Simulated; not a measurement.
**Band structure of InSb**

```
CELL_PARAMETERS angstrom
2.91900 0.00000 0.00000
0.00000 5.61800 0.00000
0.00000 0.00000 3.06600
ATOMIC_POSITIONS crystal
In 0.00000 0.00000 0.00000
Sb 0.00000 0.50000 0.75000
```

Atom numbers follow the list: In1, Sb2.

The geometry is COD entry 1540804, unchecked; take it as a test cell. Its inner coordinates are ideal values, not refined ones.

No spin–orbit coupling, which matters for the heavy atoms here.

Theory: DFT, PBE, all-electron LAPW, scalar-relativistic.

Settings: a Γ-centred 14×7×13 k mesh, Fermi–Dirac smearing of 0.08 eV, basis error target 1 meV/atom, no spin polarisation.

Points in fractions of the reciprocal vectors of this cell: Γ (0, 0, 0), X (0.5, 0, 0), S (0.5, 0.5, 0), Y (0, 0.5, 0), Z (0, 0, 0.5), U (0.5, 0, 0.5), R (0.5, 0.5, 0.5), T (0, 0.5, 0.5). The path joins them by straight lines in the order Γ–X–S–Y–Γ–Z–U–R–T; legs that retrace an earlier one aren't tabulated. Energies are in eV from the Fermi level.

Problem. List the levels at R between -20 and 2.5 eV.

Solution. -14.87, -14.72, -14.69, -14.47, -14.04, -6.00, -3.43, -3.00, -1.81, -0.08, 0.11.

Problem. List the levels at T between -20 and 2.5 eV.

Solution. -14.99, -14.77, -14.46, -14.44, -14.37, -9.54, -5.59, -5.47, -3.41.

Problem. List the levels at Y between -20 and 2.5 eV.

Solution. -15.13, -14.86, -14.48, -14.39, -14.28, -12.26, -8.97, -0.09, 0.81.

Problem. What is the band gap?

Solution. none: bands cross the Fermi level, a metal.

Cost: the run behind this (2 atoms in its input) took 2.2 min (wall time) on one thread (processor not recorded). The program was a development build.
